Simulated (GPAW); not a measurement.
The system is MnBr2.

```
CELL_PARAMETERS angstrom
3.82000 0.00000 0.00000
-1.91000 3.30822 0.00000
0.00000 0.00000 6.19000
ATOMIC_POSITIONS crystal
Br 0.66667 0.33333 0.75000
Br 0.33333 0.66667 0.25000
Mn 0.00000 0.00000 0.00000
```

Program: GPAW 26.7.0. Alike in all runs: spin collinear, ferromagnetic start; cell as given; cutoff (eV) 600; smearing fermi-dirac 0.05 eV.

Order these runs on this cell by their pressure, lowest first.
A. level LDA; potentials or basis the program's PAW data sets (release 1.2.1) made for this functional, pw; k mesh 5 × 5 × 3; band path GMKGALHA,LM,KH; band points 60
B. level PBEsol; potentials or basis PAW data sets generated in the run's folder for this functional, pw; k mesh 8 × 8 × 5
C. level r2SCAN; potentials or basis GPAW PAW data sets (gpaw-data 1.2.1), pw; k mesh 5 × 5 × 3; band path GMKGALHA,LM,KH; band points 60

A (-3.2 GPa), B (-1.2 GPa), C (0.9 GPa).

Caveats: the PAW data sets were made with another functional, which shifts forces and pressure a little (some runs); this functional lacks dispersion, which binds the layers, so the pressure and a relaxed spacing across them are unreliable (some runs).

Not every run made on this cell is shown here.

Wall times with 3 atoms in the input: PBEsol single point, 1.7 min on one thread of Arm Neoverse V2; LDA band structure, 2.1 min on one thread of Arm Neoverse V2; r2SCAN band structure, 8.7 min on one thread of Arm Neoverse V1. The times give a sense of scale, and aren't a controlled comparison. The hosts were shared with other jobs, which can slow a run.
